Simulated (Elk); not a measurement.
# MgTe: responses from an all-electron ground state

Aim: an all-electron ground state, then a pass on a fine mesh and the responses that follow from it, each started from the saved state. Runs: reference run (Elk).

Method: DFT LDA, all-electron APW+lo, scalar-relativistic unless said, in Elk 11.2.3 (patched build).

3 further runs of the same task are left out: 3 set aside as unsound or not needed.

### Step 1. The starting structure

It takes space group P6_3mc (No. 186, hexagonal). Conventional cell: a = 4.520 Å, b = 4.520 Å, c = 7.330 Å, α = 90.00°, β = 90.00°, γ = 120.00°. Mg (site symmetry 3m) has 4 Te at 2.74 to 2.82 Å as nearest neighbours. Around Te (site symmetry 3m) lie 4 Mg at 2.74 to 2.82 Å.

As a file:

```cif
data_structure
_symmetry_space_group_name_H-M 'P6_3mc'
_symmetry_Int_Tables_number 186
_cell_length_a 4.5200
_cell_length_b 4.5200
_cell_length_c 7.3300
_cell_angle_alpha 90.000
_cell_angle_beta 90.000
_cell_angle_gamma 120.000
_cell_volume 129.69
loop_
_atom_site_label
_atom_site_type_symbol
_atom_site_symmetry_multiplicity
_atom_site_Wyckoff_symbol
_atom_site_fract_x
_atom_site_fract_y
_atom_site_fract_z
_atom_site_occupancy
Mg1 Mg 2 b 0.33333 0.66667 0.00000 1
Te1 Te 2 b 0.33333 0.66667 0.38500 1
```

Cartesian axes are those of the input's lattice vectors. The structure goes back to a database entry.

### Step 2. Reference run, ground state, Elk

The input, elk.in:

```
tasks
  0

xctype
  3

rgkmax
  7.5

gmaxvr
  14.0

lmaxapw
  9

lmaxo
  7

lmaxi
  2

nrmtscf
  1.5

lradstp
  4

nempty
  5

epspot
  1e-06

epsengy
  0.0001

maxscl
  150

swidth
  0.001

sppath
  './'

avec
  8.54156208331 0.00000000000 0.00000000000
  -4.27078104165 7.39720975214 0.00000000000
  0.00000000000 0.00000000000 13.85169249351

atoms
  2
  'Mg.in'
  2
  0.333333333333 0.666666666667 0.000000000000   0.000 0.000 0.000
  0.666666666667 0.333333333333 0.500000000000   0.000 0.000 0.000
  'Te.in'
  2
  0.333333333333 0.666666666667 0.385000000000   0.000 0.000 0.000
  0.666666666667 0.333333333333 0.885000000000   0.000 0.000 0.000

ngridk
  6 6 4
```

The species files are Elk's own, with muffin-tin radii of Mg 2.19, Te 2.58 bohr and local orbitals added for Mg d.

Started as:

```sh
$ OMP_NUM_THREADS=2 elk
```

The terminal shows:

```text
┌─────────────────────────────────┐
│ Elk code version 11.2.3 started │
└─────────────────────────────────┘

┌──────────────────┐
│ Current task : 0 │
└──────────────────┘

Info(findsymcrys): atomic basis shift (lattice) :
  0.6666666667      0.3333333333       0.000000000
See GEOMETRY.OUT for new atomic positions

Warning(gndstate): core states of species 2 leak from the muffin-tin :   0.4622275052E-03

┌──────────────────┐
│ Elk code stopped │
└──────────────────┘
```

INFO.OUT:

```text
┌─────────────────────────┐
│ Elk code version 11.2.3 │
└─────────────────────────┘

All units are atomic (Hartree, Bohr, etc.)

┌─────────────────────────────────────────────────┐
│ Ground-state run starting from atomic densities │
└─────────────────────────────────────────────────┘

Lattice vectors :
   8.541562083       0.000000000       0.000000000
  -4.270781042       7.397209752       0.000000000
   0.000000000       0.000000000       13.85169249

Reciprocal lattice vectors :
  0.7356014328      0.4246996853      -0.000000000
   0.000000000      0.8493993705       0.000000000
   0.000000000      -0.000000000      0.4536041578

Unit cell volume      :    875.2015479
Brillouin zone volume :   0.2834206750

Muffin-tin inner radius fraction :   0.1000000000E-01

Nuclei treated as point charges

Species : 1 (Mg)
 parameters loaded from : Mg.in
 name : magnesium
 nuclear charge    :   -12.00000000
 electronic charge :    12.00000000
 atomic mass :    44305.30466
 muffin-tin radius :    2.190000000
 number of radial points in muffin-tin :    597
 inner part over the whole radius :   0.9117384578E-02
 number on inner part of muffin-tin    :    417
 approximate nuclear radius :   0.5710277704E-04
 number of mesh points to nuclear radius :    193
 atomic positions (lattice), magnetic fields (Cartesian) :
  1 :   0.00000000  0.00000000  0.00000000    0.00000000  0.00000000  0.00000000
  2 :   0.33333333  0.66666667  0.50000000    0.00000000  0.00000000  0.00000000

Species : 2 (Te)
 parameters loaded from : Te.in
 name : tellurium
 nuclear charge    :   -52.00000000
 electronic charge :    52.00000000
 atomic mass :    232600.5708
 muffin-tin radius :    2.580000000
 number of radial points in muffin-tin :    897
 inner part over the whole radius :   0.9784935426E-02
 number on inner part of muffin-tin    :    645
 approximate nuclear radius :   0.8944870508E-04
 number of mesh points to nuclear radius :    338
 atomic positions (lattice), magnetic fields (Cartesian) :
  1 :   0.00000000  0.00000000  0.38500000    0.00000000  0.00000000  0.00000000
  2 :   0.33333333  0.66666667  0.88500000    0.00000000  0.00000000  0.00000000

Total number of atoms per unit cell :    4
Total muffin-tin volume :    231.8660500
 ratio of muffin-tin to unit cell volume :   0.2649287477

Spin treatment :
 spin-unpolarised

Number of Bravais lattice symmetries :   24
Number of crystal symmetries         :   12
Crystal has no inversion symmetry
Complex Hermitian eigensolver will be used

k-point grid :      6     6     4
k-point offset :    0.000000000       0.000000000       0.000000000
k-point set is reduced with full crystal symmetry group
Total number of k-points :       28

Muffin-tin radius times maximum |G+k| :    7.500000000
 using average radius
Maximum |G+k| for APW functions       :    3.144654088
Maximum (1/2)|G+k|²                   :    4.944424667
Maximum |G| for potential and density :    14.00000000
Constant for pseudocharge density :    9
 order of it for each species :   16  16
 order of it for pair densities of each species (exact exchange by exxq0 0: 17) :    9  13
Radial integration step length :    4

G-vector grid sizes :     40    40    63
Number of G-vectors :    40447

Maximum angular momentum used for
 APW functions            :    9
 outer part of muffin-tin :    7
 inner part of muffin-tin :    2

Total nuclear charge    :   -128.0000000
Total core charge       :    76.00000000
Total valence charge    :    52.00000000
Total excess charge     :    0.000000000
Total electronic charge :    128.0000000

Effective Wigner radius, rₛ :    1.177433802

Number of empty states         :     20
Total number of valence states :     47
Total number of core states    :     76

Third-order local-orbitals added for an l without core states : T
Total number of local-orbitals :     72

Exchange-correlation functional :      3     0     0
 Perdew-Wang/Ceperley-Alder, Phys. Rev. B 45, 13244 (1992)
 gradient requirement :    0
 local density approximation (LDA)

Smearing type :    3
 Fermi-Dirac
Smearing width :   0.1000000000E-02
Effective electronic temperature (K) :    315.7750248

Mixing type :    3
 Broyden mixing, J. Phys. A: Math. Gen. 17, L317 (1984)

Kohn-Sham potential initialised from atomic data

┌──────────────────────────────┐
│ Self-consistent loop started │
└──────────────────────────────┘

┌─────────────────┐
│ Loop number : 1 │
└─────────────────┘

Energies :
 Fermi                       :     0.88877434846279E-02
 sum of occupied eigenvalues :     -8479.2980032135
 electron kinetic            :      14758.807014719
 core electron kinetic       :      14289.973455205
 Coulomb                     :     -28368.831201043
 Coulomb potential           :     -22730.966075805
 nuclear-nuclear             :     -1165.5082919341
 electron-nuclear            :     -31691.546492323
 Hartree                     :      4488.2235832144
 Madelung                    :     -17003.348163140
 xc potential                :     -507.13894212741
 exchange                    :     -360.50699013471
 correlation                 :     -11.806795642011
 electron entropic           :    -0.20104420570065E-11
 total energy                :     -13982.337972101

Density of states at Fermi energy :   0.1000575299E-06
 (states/Hartree/unit cell)

Estimated indirect band gap :   0.9738034460E-01
 from k-point 1 to k-point 1
Estimated direct band gap   :   0.9738034460E-01
 at k-point 1

Charges :
 core                        :    76.00000000
 valence                     :    52.00000000
 interstitial                :    6.674752748
 muffin-tins (core leakage)
  species : 1 (Mg)
   atom 1                    :    10.43254483     ( -0.3402500561E-06)
   atom 2                    :    10.43254483     ( -0.3402500561E-06)
  species : 2 (Te)
   atom 1                    :    50.23007879     (  0.4696892354E-03)
   atom 2                    :    50.23007879     (  0.4696892354E-03)
 total in muffin-tins        :    121.3252473
 total calculated charge     :    127.9990341
 total charge                :    128.0000000
 error                       :   0.9658666106E-03

[... loops left out ...]

┌──────────────────┐
│ Loop number : 15 │
└──────────────────┘

Energies :
 Fermi                       :     0.97562263325193E-01
 sum of occupied eigenvalues :     -8468.6506392368
 electron kinetic            :      14759.158843171
 core electron kinetic       :      14290.573050462
 Coulomb                     :     -28368.663475787
 Coulomb potential           :     -22734.286474925
 nuclear-nuclear             :     -1165.5082919341
 electron-nuclear            :     -31687.954481600
 Hartree                     :      4484.7992977468
 Madelung                    :     -17001.520238325
 xc potential                :     -493.52300748310
 exchange                    :     -360.44799050704
 correlation                 :     -11.802271723368
 electron entropic           :    -0.20023331148849E-11
 total energy                :     -13981.754894847

Density of states at Fermi energy :   0.1000668326E-06
 (states/Hartree/unit cell)

Estimated indirect band gap :   0.8515098429E-01
 from k-point 1 to k-point 1
Estimated direct band gap   :   0.8515098429E-01
 at k-point 1

Charges :
 core                        :    76.00000000
 valence                     :    52.00000000
 interstitial                :    6.902395635
 muffin-tins (core leakage)
  species : 1 (Mg)
   atom 1                    :    10.47522306     ( -0.3402500544E-06)
   atom 2                    :    10.47522306     ( -0.3402500544E-06)
  species : 2 (Te)
   atom 1                    :    50.07357912     (  0.4622275052E-03)
   atom 2                    :    50.07357912     (  0.4622275052E-03)
 total in muffin-tins        :    121.0976044
 total calculated charge     :    127.9990461
 total charge                :    128.0000000
 error                       :   0.9538915501E-03

┌──────────────────────────────┐
│ Self-consistent loop stopped │
└──────────────────────────────┘

Warning : core states of species 2 leak from the muffin-tin :   0.4622275052E-03

Wrote STATE.OUT
```

Run time: 28 s. Hardware: 2 threads of Intel Xeon 6975P-C (Granite Rapids), shared host; peak memory 0.15 GiB.

Gap on this mesh: 2.317 eV, least direct gap 2.317 eV.

### Step 3. Reference run, fine mesh, Elk

elk.in, as its differences from that of step 2:

```diff
@@ -1,3 +1,4 @@
 tasks
-  0
+  1
+  120
 
@@ -28,3 +29,3 @@
 nempty
-  5
+  19
 
@@ -37,3 +38,3 @@
 maxscl
-  150
+  1
 
@@ -41,2 +42,8 @@
   0.001
+
+lorbcnd
+  .true.
+
+nxlo
+  3
 
@@ -62,2 +69,2 @@
 ngridk
-  6 6 4
+  8 8 4
```

Started as:

```sh
$ OMP_NUM_THREADS=2 elk
```

Standard output:

```text
┌─────────────────────────────────┐
│ Elk code version 11.2.3 started │
└─────────────────────────────────┘

┌──────────────────┐
│ Current task : 1 │
└──────────────────┘

Info(findsymcrys): atomic basis shift (lattice) :
  0.6666666667      0.3333333333       0.000000000
See GEOMETRY.OUT for new atomic positions

Warning(gndstate): core states of species 2 leak from the muffin-tin :   0.4622274963E-03

┌────────────────────┐
│ Current task : 120 │
└────────────────────┘

Info(writepmat):
 momentum matrix elements written to file PMAT.OUT

┌──────────────────┐
│ Elk code stopped │
└──────────────────┘
```

INFO.OUT:

```text
┌─────────────────────────┐
│ Elk code version 11.2.3 │
└─────────────────────────┘

All units are atomic (Hartree, Bohr, etc.)

┌──────────────────────────────────────────┐
│ Ground-state run resuming from STATE.OUT │
└──────────────────────────────────────────┘

Lattice vectors :
   8.541562083       0.000000000       0.000000000
  -4.270781042       7.397209752       0.000000000
   0.000000000       0.000000000       13.85169249

Reciprocal lattice vectors :
  0.7356014328      0.4246996853      -0.000000000
   0.000000000      0.8493993705       0.000000000
   0.000000000      -0.000000000      0.4536041578

Unit cell volume      :    875.2015479
Brillouin zone volume :   0.2834206750

Muffin-tin inner radius fraction :   0.1000000000E-01

Nuclei treated as point charges

Species : 1 (Mg)
 parameters loaded from : Mg.in
 name : magnesium
 nuclear charge    :   -12.00000000
 electronic charge :    12.00000000
 atomic mass :    44305.30466
 muffin-tin radius :    2.190000000
 number of radial points in muffin-tin :    597
 inner part over the whole radius :   0.9117384578E-02
 number on inner part of muffin-tin    :    417
 approximate nuclear radius :   0.5710277704E-04
 number of mesh points to nuclear radius :    193
 atomic positions (lattice), magnetic fields (Cartesian) :
  1 :   0.00000000  0.00000000  0.00000000    0.00000000  0.00000000  0.00000000
  2 :   0.33333333  0.66666667  0.50000000    0.00000000  0.00000000  0.00000000

Species : 2 (Te)
 parameters loaded from : Te.in
 name : tellurium
 nuclear charge    :   -52.00000000
 electronic charge :    52.00000000
 atomic mass :    232600.5708
 muffin-tin radius :    2.580000000
 number of radial points in muffin-tin :    897
 inner part over the whole radius :   0.9784935426E-02
 number on inner part of muffin-tin    :    645
 approximate nuclear radius :   0.8944870508E-04
 number of mesh points to nuclear radius :    338
 atomic positions (lattice), magnetic fields (Cartesian) :
  1 :   0.00000000  0.00000000  0.38500000    0.00000000  0.00000000  0.00000000
  2 :   0.33333333  0.66666667  0.88500000    0.00000000  0.00000000  0.00000000

Total number of atoms per unit cell :    4
Total muffin-tin volume :    231.8660500
 ratio of muffin-tin to unit cell volume :   0.2649287477

Spin treatment :
 spin-unpolarised

Number of Bravais lattice symmetries :   24
Number of crystal symmetries         :   12
Crystal has no inversion symmetry
Complex Hermitian eigensolver will be used

k-point grid :      8     8     4
k-point offset :    0.000000000       0.000000000       0.000000000
k-point set is reduced with full crystal symmetry group
Total number of k-points :       40

Muffin-tin radius times maximum |G+k| :    7.500000000
 using average radius
Maximum |G+k| for APW functions       :    3.144654088
Maximum (1/2)|G+k|²                   :    4.944424667
Maximum |G| for potential and density :    14.00000000
Constant for pseudocharge density :    9
 order of it for each species :   16  16
 order of it for pair densities of each species (exact exchange by exxq0 0: 17) :    9  13
Radial integration step length :    4

G-vector grid sizes :     40    40    63
Number of G-vectors :    40447

Maximum angular momentum used for
 APW functions            :    9
 outer part of muffin-tin :    7
 inner part of muffin-tin :    2

Total nuclear charge    :   -128.0000000
Total core charge       :    76.00000000
Total valence charge    :    52.00000000
Total excess charge     :    0.000000000
Total electronic charge :    128.0000000

Effective Wigner radius, rₛ :    1.177433802

Number of empty states         :     76
Total number of valence states :    103
Total number of core states    :     76

Conduction state local-orbitals added automatically
Third-order local-orbitals added for an l without core states : F
Total number of local-orbitals :    420

Exchange-correlation functional :      3     0     0
 Perdew-Wang/Ceperley-Alder, Phys. Rev. B 45, 13244 (1992)
 gradient requirement :    0
 local density approximation (LDA)

Smearing type :    3
 Fermi-Dirac
Smearing width :   0.1000000000E-02
Effective electronic temperature (K) :    315.7750248

Mixing type :    3
 Broyden mixing, J. Phys. A: Math. Gen. 17, L317 (1984)

Potential read in from STATE.OUT

┌──────────────────────────────┐
│ Self-consistent loop started │
└──────────────────────────────┘

┌─────────────────┐
│ Loop number : 1 │
└─────────────────┘

Reached self-consistent loops maximum

Energies :
 Fermi                       :     0.97248146148989E-01
 sum of occupied eigenvalues :     -8468.6512133769
 electron kinetic            :      14759.293241132
 core electron kinetic       :      14290.571730228
 Coulomb                     :     -28368.793836394
 Coulomb potential           :     -22734.237059679
 nuclear-nuclear             :     -1165.5082919341
 electron-nuclear            :     -31688.255251456
 Hartree                     :      4484.9697069962
 Madelung                    :     -17001.675306555
 xc potential                :     -493.70739482955
 exchange                    :     -360.45413315112
 correlation                 :     -11.802404753691
 electron entropic           :    -0.20278820064821E-11
 total energy                :     -13981.757133167

Density of states at Fermi energy :   0.1000036628E-06
 (states/Hartree/unit cell)

Estimated indirect band gap :   0.8515618012E-01
 from k-point 1 to k-point 1
Estimated direct band gap   :   0.8515618012E-01
 at k-point 1

Charges :
 core                        :    76.00000000
 valence                     :    52.00000000
 interstitial                :    6.904231067
 muffin-tins (core leakage)
  species : 1 (Mg)
   atom 1                    :    10.47519243     ( -0.3402500535E-06)
   atom 2                    :    10.47519243     ( -0.3402500535E-06)
  species : 2 (Te)
   atom 1                    :    50.07269204     (  0.4622274963E-03)
   atom 2                    :    50.07269204     (  0.4622274963E-03)
 total in muffin-tins        :    121.0957689
 total calculated charge     :    127.9990517
 total charge                :    128.0000000
 error                       :   0.9483043191E-03

┌──────────────────────────────┐
│ Self-consistent loop stopped │
└──────────────────────────────┘

Warning : core states of species 2 leak from the muffin-tin :   0.4622274963E-03
```

Wall time 15 s (2 threads of Intel Xeon 6975P-C (Granite Rapids), shared host); peak memory 0.25 GiB.

Gap on this mesh: 2.317 eV, least direct gap 2.317 eV.

Levels at named points (eV over the valence top; four bands under the gap, four over):

```
point     v4     v3     v2     v1    c1    c2    c3    c4
    Γ  -0.65  -0.15  -0.15   0.00  2.32  2.76  5.15  5.15
    M  -2.11  -1.43  -1.09  -0.61  2.91  3.70  4.16  5.45
    A  -0.42  -0.42  -0.42  -0.42  3.29  3.29  5.40  5.40
    L  -1.07  -1.07  -0.98  -0.98  3.04  3.04  4.07  4.07
```

### Step 4. Reference run, optics, Elk

elk.in, as its differences from that of step 3:

```diff
@@ -1,4 +1,3 @@
 tasks
-  1
-  120
+  121
 
@@ -38,6 +37,6 @@
 maxscl
-  1
+  150
 
 swidth
-  0.001
+  0.004
 
@@ -48,2 +47,5 @@
   3
+
+intraband
+  .false.
 
@@ -70 +72,10 @@
   8 8 4
+
+wplot
+  100 100 0
+  0.007350 0.742336
+
+optcomp
+  1 1
+  2 2
+  3 3
```

Started as:

```sh
$ OMP_NUM_THREADS=2 elk
```

The terminal shows:

```text
┌─────────────────────────────────┐
│ Elk code version 11.2.3 started │
└─────────────────────────────────┘

┌────────────────────┐
│ Current task : 121 │
└────────────────────┘

Info(findsymcrys): atomic basis shift (lattice) :
  0.6666666667      0.3333333333       0.000000000
See GEOMETRY.OUT for new atomic positions

Info(dielectric):
 dielectric tensor written to EPSILON_ij.OUT
 optical conductivity written to SIGMA_ij.OUT
 for components
  i = 1, j = 1
  i = 2, j = 2
  i = 3, j = 3

┌──────────────────┐
│ Elk code stopped │
└──────────────────┘
```

Wall time 3.1 s (2 threads of Intel Xeon 6975P-C (Granite Rapids), shared host); peak memory 0.09 GiB.

Dielectric function (independent particles; smoothed further over energy, so single values depart from the program's file; independent particles, no excitons); n, R and the loss function are for light polarised along x:

```
E (eV)  Re εxx  Im εxx  Re εzz  Im εzz     n      R   loss
   1.0    6.57    0.06    6.72    0.07  2.56  0.192  0.001
   1.8    7.29    0.18    7.53    0.26  2.70  0.211  0.003
   2.6    8.71    0.73    8.95    1.06  2.95  0.245  0.010
   3.4   11.52    3.36   11.99    3.43  3.43  0.309  0.023
   4.2    9.32   12.02    8.66   12.81  3.50  0.397  0.052
   5.0    2.68   10.76    1.21   10.72  2.62  0.395  0.088
   5.8   -1.65    9.20   -1.20    7.99  1.96  0.450  0.105
   6.6   -2.99    5.88   -2.69    6.37  1.34  0.478  0.135
   7.4   -2.57    3.79   -2.87    3.37  1.00  0.471  0.181
   8.2   -2.71    2.41   -2.43    2.41  0.68  0.548  0.183
   9.0   -1.70    1.43   -1.63    1.36  0.51  0.518  0.290
   9.8   -1.34    0.98   -1.19    1.01  0.40  0.537  0.356
  10.6   -0.84    0.63   -0.78    0.73  0.33  0.518  0.573
  11.4   -0.45    0.50   -0.53    0.55  0.33  0.428  1.116
  12.2   -0.18    0.49   -0.21    0.44  0.41  0.296  1.801
  13.0   -0.07    0.44   -0.09    0.41  0.43  0.249  2.222
  13.8    0.07    0.36    0.09    0.34  0.47  0.189  2.659
  14.6    0.17    0.39    0.18    0.36  0.54  0.135  2.173
  15.4    0.19    0.30    0.23    0.30  0.52  0.130  2.391
  16.2    0.27    0.25    0.28    0.27  0.57  0.095  1.835
  17.0    0.33    0.22    0.34    0.21  0.60  0.073  1.391
  17.8    0.39    0.17    0.41    0.20  0.64  0.054  0.924
  18.6    0.45    0.15    0.44    0.16  0.68  0.040  0.654
  19.4    0.49    0.13    0.48    0.12  0.71  0.032  0.508
```

[end of part 1 of 2]
